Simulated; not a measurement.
## YbAs under changes of volume

One of the cells (23.125 Å³/atom); the others are scaled copies at fixed shape and fractional positions:

```xyz
2
Lattice="0.0000 2.8490 2.8490 2.8490 0.0000 2.8490 2.8490 2.8490 0.0000" Properties=species:S:1:pos:R:3 pbc="T T T"
Yb    0.0000    0.0000    0.0000
As    2.8490    2.8490    2.8490
```

```yaml
Program: an electronic-structure code
Functional: PBEsol
Potentials_or_basis: built-in PAW
Cutoff: "420 eV (not typed: the program's choice for these potentials)"
k_mesh: 8 × 8 × 8
Occupations: fermi-dirac, width 0.05 eV
Spin: collinear spin, ferromagnetic start
Starting_moments: "[1.0, 0.0] μB"
```

```tsv
volume (Å³/atom)	energy over the lowest point (meV/atom)	pressure (GPa)
21.737	17.97	4.5
22.200	7.53	2.8
22.662	?	?
23.125	0.00	0.0
23.587	2.06	-1.3
24.050	7.51	-2.4
24.512	16.02	-3.4
```

Task: What does the run at 22.662 Å³/atom give?

Result: Energy over the lowest point 1.68 meV/atom; pressure 1.3 GPa.

Worked out: A Birch-Murnaghan fit of order 3 (a polynomial in V^(-2/3)) to the other rows has its minimum at 23.09 Å³/atom with B0 = V·E''(V) = 65 GPa and B' = 4.0. It gives 1.70 meV/atom at 22.662 Å³/atom, against the run's 1.68, and -dE/dV = 1.3 GPa, against 1.3.

Energies are extrapolated to zero smearing.

Caveats: without U or exact exchange the f levels are misplaced, which can close gaps and shift moments and volumes; the PAW data sets come from PBE, with cores solved anew for the run's functional, which leaves a small shift of forces and pressure; the starting moments weren't kept.

Timing: 7 timed runs behind this (PBEsol single point; inputs of 2 atoms) took 1.4 to 1.6 s of wall time each (median 1.6 s), on 2 threads of AMD EPYC 9B45 (Zen 5). Launch command: `dft run input.yaml --threads 2 --pin off --max-ram 5120MiB --backend cpu --events-out ev --progress --plain --runs-dir out`. The hosts were shared, and the program was a development build.
